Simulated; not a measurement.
ZrO₂: random displacements

All numbers below come from DFT PBE, scalar-relativistic, plane waves, PAW. Settings: plane waves to 420 eV, k-mesh 6×6×6 (Γ-centred), Gaussian smearing 0.05 eV. No spin polarisation. Energies are free energies at this smearing, counted from the undisturbed cell; pressure is positive in compression.

The undisturbed cell (as given, not relaxed at this level; this form isn't the usual structure):

```
CELL_PARAMETERS angstrom
3.59610 0.00000 0.00000
0.00000 3.59610 0.00000
0.00000 0.00000 5.17700
ATOMIC_POSITIONS crystal
Zr 0.00000 0.00000 0.00000
Zr 0.50000 0.50000 0.50000
O 0.00000 0.50000 0.20300
O 0.00000 0.50000 0.70300
O 0.50000 0.00000 0.29700
O 0.50000 0.00000 0.79700
```

The atoms are displaced (Å, in the unstrained cell):

| atom | ux | uy | uz |
| --- | --- | --- | --- |
| Zr1 | 0.004 | 0.014 | -0.004 |
| Zr2 | 0.028 | 0.007 | -0.025 |
| O3 | -0.017 | -0.065 | -0.005 |
| O4 | -0.003 | -0.005 | 0.001 |
| O5 | 0.001 | 0.002 | 0.032 |
| O6 | -0.013 | 0.046 | 0.001 |

The cell is not strained.

Task: What are the energy change, the stress and the forces?

Result: ΔE = 12.2 meV/atom; stress (xx, yy, zz, yz, xz, xy; compression positive) (4.30, 7.56, 7.04, 1.16, 0.13, 0.04) GPa; gap on the mesh 3.98 eV.
| atom | Fx (eV/Å) | Fy | Fz |
| --- | --- | --- | --- |
| Zr1 | -0.13 | -0.55 | -0.43 |
| Zr2 | -0.21 | -0.18 | 0.76 |
| O3 | 0.08 | 1.21 | 0.09 |
| O4 | 0.13 | 0.21 | -0.20 |
| O5 | -0.09 | -0.38 | -0.51 |
| O6 | 0.22 | -0.32 | 0.29 |

Cost: 1 run of about 0.29 core-minutes, on Intel Xeon Platinum 8259CL (Skylake/Cascade Lake) (shared hosts).